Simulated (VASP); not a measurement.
The system is PbI2.

```
Pb I
1.0
     4.55500    0.00000    0.00000
    -2.27750    3.94475    0.00000
     0.00000    0.00000    6.97700
Pb I
1 2
Direct
  0.00000 0.00000 0.00000
  0.66667 0.33333 0.73500
  0.33333 0.66667 0.26500
```

Base run:

- Program: VASP 6.6.1
- Functional: r2SCAN
- Potentials or basis: VASP PAW PBE potentials, release 64 (Pb_d, I)
- Cutoff: 520 eV
- k mesh: 8 × 8 × 4
- Occupations: gaussian, width 0.02 eV
- Spin: no spin polarisation

Its results: band gap on the k mesh 2.61 eV, direct.

Problem. The run is repeated on the same cell with these changes: functional from r2SCAN to LDA; potentials or basis from VASP PAW PBE potentials, release 64 (Pb_d, I) to VASP PAW LDA potentials, release 64 (Pb_d, I). What comes out?

Solution. Band gap on the k mesh 2.03 eV, direct.

Caveats: spin-orbit coupling is left out, which as a rule narrows the gap of such compounds by several tenths of an eV.

Wall-clock times with 3 atoms in the input: LDA band structure, 5.6 min; r2SCAN band structure, 17 min. They ran on one MPI rank of Intel Xeon Platinum 8488C (Sapphire Rapids). Each time covers all that its run computed. The hosts were shared, so the times are rough.
